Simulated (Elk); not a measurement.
Here is an Elk 11.2.3 (patched build) calculation.

File elk.in:

```
tasks
  0
  21

xctype
  100 208 12

rgkmax
  8.0

gmaxvr
  14.0

lmaxapw
  9

lmaxo
  8

nrmtscf
  1.5

nempty
  8

epsengy
  1e-05

maxscl
  120

stype
  3

swidth
  0.001837466

mixtype
  1

beta0
  0.15

metagga
  .true.

plot1d
  10 80
  0.0 0.0 0.0
  0.5 0.0 0.5
  0.5 0.25 0.75
  0.375 0.375 0.75
  0.0 0.0 0.0
  0.5 0.5 0.5
  0.625 0.25 0.625
  0.5 0.25 0.75
  0.5 0.5 0.5
  0.375 0.375 0.75

sppath
  './'

avec
  0.00000000000 5.15044855267 5.15044855267
  5.15044855267 0.00000000000 5.15044855267
  5.15044855267 5.15044855267 0.00000000000

atoms
  2
  'P.in'
  1
  0.7500000000 0.7500000000 0.7500000000   0.000 0.000 0.000
  'Al.in'
  1
  0.0000000000 0.0000000000 0.0000000000   0.000 0.000 0.000

ngridk
  8 8 8
```

P.in

```
 'P'                                        : spsymb
 'phosphorus'                               : spname
  -15.0000                                  : spzn
   56461.71230                              : spmass
  0.516398E-06    2.0800    39.7177    400    : rminsp, rmt, rmaxsp, nrmt
   7                                        : nstsp
   1   0   1   2.00000  T                   : nsp, lsp, ksp, occsp, spcore
   2   0   1   2.00000  T
   2   1   1   2.00000  T
   2   1   2   4.00000  T
   3   0   1   2.00000  F
   3   1   1   1.00000  F
   3   1   2   2.00000  F
   1                                        : apword
    0.1500   0  F                           : apwe0, apwdm, apwve
   0                                        : nlx
  4    : nlorb
   0   2                                    : lorbl, lorbord
    0.1500   0  F                           : lorbe0, lorbdm, lorbve
    0.1500   1  F
   1   2                                    : lorbl, lorbord
    0.1500   0  F                           : lorbe0, lorbdm, lorbve
    0.1500   1  F
   0   2                                    : lorbl, lorbord
    0.1500   0  F                           : lorbe0, lorbdm, lorbve
   -0.5151   0  T
   2   2
    0.3000   0  F
    0.3000   1  F
```

The input Al.in:

```
 'Al'                                       : spsymb
 'aluminium'                                : spname
  -13.0000                                  : spzn
   49184.33496                              : spmass
  0.554700E-06    2.0800    55.3437    400    : rminsp, rmt, rmaxsp, nrmt
   6                                        : nstsp
   1   0   1   2.00000  T                   : nsp, lsp, ksp, occsp, spcore
   2   0   1   2.00000  T
   2   1   1   2.00000  F
   2   1   2   4.00000  F
   3   0   1   2.00000  F
   3   1   1   1.00000  F
   1                                        : apword
    0.1500   0  F                           : apwe0, apwdm, apwve
   0                                        : nlx
  4    : nlorb
   0   2                                    : lorbl, lorbord
    0.1500   0  F                           : lorbe0, lorbdm, lorbve
    0.1500   1  F
   1   2                                    : lorbl, lorbord
    0.1500   0  F                           : lorbe0, lorbdm, lorbve
    0.1500   1  F
   1   2                                    : lorbl, lorbord
    0.1500   0  F                           : lorbe0, lorbdm, lorbve
   -2.5562   0  T
   2   2
    0.3000   0  F
    0.3000   1  F
```

Potentials or basis: APW+lo.

Launch:

```sh
$ OMP_NUM_THREADS=2 elk
```

(1) What does it give for the band gap on the k mesh?

(2) Estimate the band gap along the path.

Results:

(1) 2.34 eV, indirect (least direct gap 4.29 eV).

(2) 2.34 eV, indirect (least direct gap 4.29 eV).

Caveat: this is a model potential without an energy functional, so only levels have meaning; some core charge leaks from the spheres.

**The experiment to reproduce.**

From a printed reference work, data compilation, for a bulk crystal of AlP at 4.2 K: band gap 2.505 eV (indirect).

A measured gap of AlP is 2.505 eV (indirect; 4.2 K; a printed reference work, data compilation); the calculated 2.34 eV misses it by -0.16 eV. The value is that of TB-mBJ, without temperature or zero-point motion.

Timing: the TB-mBJ band structure behind this (2 atoms in its input) took 65 s (wall time) on 2 threads of Arm Neoverse V1. The host was shared, so the time is rough.
